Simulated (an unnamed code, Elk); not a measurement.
# What spin–orbit coupling does to the bands of ZrRh

```
Zr Rh
1.0
     3.29500    0.00000    0.00000
     0.00000    3.29500    0.00000
     0.00000    0.00000    3.29500
Zr Rh
1 1
Direct
  0.50000 0.50000 0.50000
  0.00000 0.00000 0.00000
```

Atom numbers follow the list: Zr1, Rh2.

The cell is COD entry 1523579, as deposited and not checked against the literature; nothing was relaxed.

Spin polarisation is left out, and whether a magnetic state lies lower isn't shown here.

Levels of theory: DFT, PBE, all-electron APW+lo, Dirac cores, scalar-relativistic bands (Elk 11.2.3 with local patches); DFT, PBE, all-electron APW+lo, Dirac cores, scalar-relativistic bands with second-variational spin-orbit coupling (Elk 11.2.3 with local patches).

The runs use a Γ-centred 9×9×9 k mesh, Fermi–Dirac smearing of 0.0272 eV, R·Kmax = 8 on the mean sphere radius, lmax = 10, no spin polarisation; the unnamed code's LAPW agrees with Elk's plain run of this crystal in finding no gap (where the two part, Elk's levels and gaps are left out).

Levels between -6 and 4 eV, each run counted from its own valence-band top where it has a gap, else its Fermi level. Scalar levels are listed once for both spins; with the coupling every spinor state is counted. Levels near the edges of the range can cross them.

(1) At Γ (0.000, 0.000, 0.000) the scalar-relativistic levels are -4.87 (×2), -2.28 (×3), 1.09 (×2). What are they with spin–orbit coupling?

(2) At M (0.500, 0.500, 0.000) the scalar-relativistic levels are -5.00, -4.79, -3.46 (×2), -0.97, -0.25, 1.16 (×2), 1.72. What are they with spin–orbit coupling?

(3) At R (0.500, 0.500, 0.500) the scalar-relativistic levels are -3.21 (×3), -2.12 (×3), -0.92 (×2). What are they with spin–orbit coupling?

Answers

(1) -4.88 (×4), -2.37 (×4), -2.15 (×2), 1.09 (×4).

(2) -5.02 (×2), -4.80 (×2), -3.53 (×2), -3.43 (×2), -0.98 (×2), -0.25 (×2), 1.16 (×4), 1.72 (×2).

(3) -3.25 (×4), -3.18 (×2), -2.23 (×2), -2.07 (×4), -0.92 (×4).

Wall times with 2 atoms in the input: unnamed code, 31 s on one thread (processor not recorded). The times give a sense of scale. The unnamed code was a development build.
